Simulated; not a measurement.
# FeGe2: the effect of strain

FeGe2:

```
Ge Fe
1.0
    -2.92996    2.92996    2.45140
     2.92996   -2.92996    2.45140
     2.98915    2.98915   -2.45140
Ge Fe
4 2
Direct
  0.84511 0.34511 0.19021
  0.65489 0.84511 0.50000
  0.34511 0.15489 0.50000
  0.15489 0.65489 0.80979
  0.25000 0.25000 0.00000
  0.75000 0.75000 0.00000
```

The cell is a database's computed one.

The cell isn't the ideal one: strained by +2 %.

Alike in all runs:

- Program: an electronic-structure code
- Task: single point
- Functional: PBE
- Potentials or basis: built-in PAW
- Cutoff: 420 eV (not typed: the program's choice for these potentials)
- k mesh: 5 × 5 × 5
- Occupations: fermi-dirac, width 0.05 eV
- Spin: collinear spin, ferromagnetic start
- Starting moments: [0.0, 0.0, 0.0, 0.0, 3.0, 3.0] μB

| strain | pressure (GPa) | moment (μB) | largest force (eV/Å) |
| --- | --- | --- | --- |
| 0.02 | ? | ? | ? |
| 0.04 | 1.0 | 2.46 | 0.34 |
| -0.01 | 0.7 | 2.43 | 0.23 |

Task: What does the run with strain 0.02 give?

Result: Pressure 0.7 GPa; moment 2.44 μB; largest force 0.26 eV/Å.

Cost: 3 timed runs behind this (PBE single point; inputs of 6 atoms) needed 17 to 19 s of wall time each, on 2 threads of Intel Xeon at 2.7 GHz. Launch command: `dft run input.yaml --threads 2 --pin off --max-ram 5632MiB --backend cpu --events-out ev --progress --plain --runs-dir out`. The hosts were shared, and the program was a development build.
